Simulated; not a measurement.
SnSb (Stistaite):

```
Sb Sn
1.0
     2.15341    1.24327    3.57375
    -2.15341    1.24327    3.57375
     0.00000   -2.48655    3.57375
Sb Sn
1 1
Direct
  0.50000 0.50000 0.50000
  0.00000 0.00000 0.00000
```

- Program: an electronic-structure code
- Task: relaxation of cell and atoms
- Functional: PBEsol0
- Potentials or basis: built-in PAW
- Cutoff: 420 eV (not typed: the program's choice for these potentials)
- k mesh: 4 × 4 × 4
- Occupations: fermi-dirac, width 0.05 eV
- Spin: no spin polarisation

At the start: volume 28.70 Å³/atom.

Task: How do energy, volume and symmetry change on relaxing?

Result: It ends after 5 steps and the volume is 27.39 Å³/atom (-4.6 %); space group R-3m (No. 166, to 0.05 Å).

Step by step:
| step | energy change (eV) | largest force (eV/Å) | volume (Å³) |
| --- | --- | --- | --- |
| 1 | 0.0000 | 0.0000 | 57.41 |
| 2 | -0.0092 | 0.0000 | 52.77 |
| 3 | -0.0258 | 0.0000 | 54.96 |
| 4 | -0.0260 | 0.0000 | 54.79 |
| 5 | -0.0254 | 0.0000 | 54.79 |

Final structure:
```
Sb Sn
1.0
     2.12082    1.22446    3.51623
    -2.12082    1.22446    3.51623
     0.00000   -2.44891    3.51623
Sb Sn
1 1
Direct
  0.50000 0.50000 0.50000
  0.00000 0.00000 0.00000
```

Caveat: the k mesh is coarse (spacing up to 0.45 Å⁻¹), so the values aren't converged, least of all with exact exchange; the plane-wave basis is chosen anew once the cell has moved, so the energies of steps on either side of that aren't comparable; the PAW data sets come from PBE, with cores solved anew for the run's functional, which leaves a small shift of forces and pressure.

Cost: the PBEsol0 cell relaxation behind this (2 atoms in its input) needed 1.8 min on 2 threads of Intel Xeon at 2.7 GHz, with a peak memory of 0.91 GiB. Launch command: `dft run input.yaml --threads 2 --pin off --max-ram 5632MiB --backend cpu --events-out ev --progress --plain --runs-dir out`. The host was shared with other jobs. The program was a development build.
